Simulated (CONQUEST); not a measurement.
# Te2Pt (Moncheite) under changes of volume

One of the cells (24.143 Å³/atom); the others are scaled copies at fixed shape and fractional positions:

```
CELL_PARAMETERS angstrom
4.01000 0.00000 0.00000
0.00000 5.20100 0.00000
0.00000 0.00000 6.94552
ATOMIC_POSITIONS crystal
Pt 0.00000 0.00000 0.00000
Pt 0.50000 0.00000 0.50000
Te 0.00000 0.75000 0.33333
Te 0.50000 0.75000 0.83333
Te 0.00000 0.25000 0.66667
Te 0.50000 0.25000 0.16667
```

| Property | Result |
| --- | --- |
| Program | CONQUEST 1.3 |
| Functional | PBEsol |
| Potentials or basis | PseudoDojo NC PBEsol, DZP, grid of 40 × 60 × 72 points |
| k mesh | 7 × 5 × 4 |
| Occupations | fermi-dirac, width 0.05 eV |
| Spin | no spin polarisation |

```tsv
volume (Å³/atom)	energy over the lowest point (meV/atom)	pressure (GPa)	largest force (eV/Å)
22.694	141.42	17.5	2.290
23.177	94.63	13.6	1.930
23.660	?	?	?
24.143	31.72	7.4	1.302
24.626	13.64	4.5	1.029
25.108	3.56	2.2	0.774
25.591	0.00	0.1	0.545
```

**Question.** What does the run at 23.660 Å³/atom give?

**Answer.** Energy over the lowest point 58.61 meV/atom; pressure 10.3 GPa; largest force 1.601 eV/Å.

Worked out: A Birch-Murnaghan fit of order 3 (a polynomial in V^(-2/3)) to the other rows has its minimum at 25.60 Å³/atom, just outside them, with B0 = V·E''(V) = 109 GPa and B' = 4.6 at fixed shape and positions, which overstates the stiffness. It gives 58.38 meV/atom at 23.660 Å³/atom, against the run's 58.61, and -dE/dV = 10.4 GPa, against 10.3.

Energies are extrapolated to zero smearing.

Caveats: the basis of atomic orbitals isn't converged, which shifts pressures, moduli and gaps; forces of over 1 eV/Å show positions far from the minimum, so gaps and moduli don't describe the material at rest (some runs).

Run times: 7 timed runs behind this (PBEsol equation of state) took 2.6 to 2.9 min of wall time each (median 2.8 min), on one thread of AMD EPYC 7R43 (Zen 3). Launch command: `OMP_NUM_THREADS=1 Conquest`. The hosts were shared with other jobs.
